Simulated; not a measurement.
⁶⁷Zn NMR of the central transition in ZnSnN₂

Cell: a computed structure from the Materials Project (it need not be an observed phase), atoms as given.

Space group Pna2_1 (No. 33); a = 5.8543, b = 6.7375, c = 5.4806 Å.

```
site  Wyckoff  site symmetry       x       y       z
  Zn       4a              1  0.5831  0.8749  0.9988
  Sn       4a              1  0.5884  0.3751  0.9993
  N9       4a              1  0.5824  0.3744  0.3784
 N13       4a              1  0.5797  0.8758  0.3736
```

One atom of each set is listed.

The numbers come from a DFT calculation (r2SCAN, plane waves and PAW, scalar-relativistic, 500 eV cutoff, Γ-centred 5×4×5 k-points, Fermi–Dirac smearing 0.02 eV).

⁶⁷Zn has I = 5/2 and Q = 122.0 mb (Pyykkö 2018); at 11.7 T its Larmor frequency is ν₀ = 31.2 MHz. Only the quadrupole interaction is simulated: positions count from each site's isotropic chemical shift, and J coupling is left out, as are shift anisotropy and dipolar coupling, which fast spinning averages.

Simulated pattern of one Zn site (fast magic-angle spinning, Gaussian broadening 0.09 kHz):

```tsv
offset (kHz)	height
-2.204	0
-2.130	2
-2.057	7
-1.983	9
-1.909	9
-1.835	10
-1.761	18
-1.687	24
-1.613	26
-1.539	28
-1.465	30
-1.391	32
-1.317	36
-1.243	42
-1.169	72
-1.095	100
-1.021	82
-0.947	74
-0.873	75
-0.799	86
-0.725	88
-0.651	69
-0.577	58
-0.503	52
-0.429	47
-0.355	44
-0.281	41
-0.207	39
-0.133	36
-0.059	24
0.015	4
0.089	0
```

Q: Which |C_Q| and η does the pattern imply?

A: The pattern spans 2.06 kHz before broadening and its centre of gravity is at -0.891 kHz, which fixes P_Q; the places of the horns and steps fix η. That gives P_Q = 2.15 MHz, |C_Q| = 2.02 MHz and η = 0.64. The sign of C_Q can't be read from the pattern.

With these PAW files V_zz is typically within 2 to 3 % of all-electron values, but misses above 10 % occur on Zn. With a gap of 0.5 eV on this mesh, small gradients can still move by 0.1 × 10²¹ V/m² or more as the k-mesh gets denser.

Run time: the run behind this (16 atoms in its input) took 4.1 min of wall time on one thread of Intel Xeon at 2.5 GHz (Skylake/Cascade Lake), with a peak memory of 1 GiB. The command was `dft run input.yaml --threads 1 --pin off --max-ram 3072MiB --backend cpu --events-out ev --progress --plain --runs-dir out`. The host was shared, so the time is rough. The program was a development build.
